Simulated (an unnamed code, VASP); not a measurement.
# One calculation of CsI, two programs

Contents of INCAR:

```
SYSTEM = CsI
PREC = Accurate ; ENCUT = 520
EDIFF = 1E-7 ; ISMEAR = -1
SIGMA = 0.05 ; LREAL = .FALSE.
LASPH = .TRUE. ; NELM = 100
ALGO = Normal ; ISIF = 2
LWAVE = .FALSE. ; LCHARG = .FALSE.
GGA = PE ; NBANDS = 15
```

File KPOINTS:

```
Automatic mesh
0
G
  6 6 6
  0 0 0
```

The input POSCAR:

```
CsI
1.0
    0.0000000000      3.8523034140      3.8523034140
    3.8523034140      0.0000000000      3.8523034140
    3.8523034140      3.8523034140      0.0000000000
Cs I
1 1
Direct
    0.0000000000      0.0000000000      0.0000000000
    0.5000000000      0.5000000000      0.5000000000
```

File input.yaml:

```yaml
crystal:
  lattice:
    - [0.0, 3.852303414, 3.852303414]
    - [3.852303414, 0.0, 3.852303414]
    - [3.852303414, 3.852303414, 0.0]
  atoms:
    - { symbol: Cs, position: [0.0, 0.0, 0.0] }
    - { symbol: I, position: [0.5, 0.5, 0.5] }
hamiltonian:
  xc: pbe
  pseudopotentials: { kind: paw }
kpoints:
  mp_grid: { grid: [6, 6, 6] }
scf:
  occupations: { method: fermi_dirac, width: 0.05 }
output:
  forces: true
  stress: true
  eigenvalues: true
  write_density: true
  write_potential: true
  elf: true
  volumetric_format: npy
```

Change from the starting cell: volume scaled by 0.96.

Alike in both runs: task single point; functional PBE; k mesh 6 × 6 × 6; occupations fermi-dirac, width 0.05 eV; no spin polarisation.

|  | VASP | unnamed code |
| --- | --- | --- |
| version | VASP 6.6.1 | unnamed code |
| potentials or method | VASP PAW PBE potentials, release 64 (Cs_sv, I) | unnamed-code PAW |
| plane-wave cutoff (eV) | 520 | 420 |
| valence electrons in the cell | 16 | 26 |

|  | VASP | unnamed code | unnamed code less VASP |
| --- | --- | --- | --- |
| gap on the k mesh at the Fermi level (eV) | 3.98 | 3.99 | +0.012 |
| least direct gap on the mesh (eV) | 3.98 | 3.99 | +0.012 |
| pressure (GPa) | 0.6 | 0.6 | -0.02 |

The two sets of potentials don't hold the same shells in valence.

Caveats: spin-orbit coupling is left out, which moves the levels of the heavy elements. A k mesh can miss the band edges.

Time and hardware:

|  | VASP | unnamed code |
| --- | --- | --- |
| wall time | not given | 2.3 s |
| run on | 1 core | 1 thread |
| processor | Intel Xeon Platinum 8488C (Sapphire Rapids) | Intel Xeon at 2.3 GHz |
| launch command | `mpirun -np 1 vasp_std > vasp.out` | `dft run input.yaml --threads 1 --pin off --max-ram 3584MiB --backend cpu --events-out ev --progress --plain --runs-dir out` |

Each time is that of a single run on a shared host, so it is rough. A time includes anything else that the run computed. The unnamed code was a development build. These times show the scale of the cost.
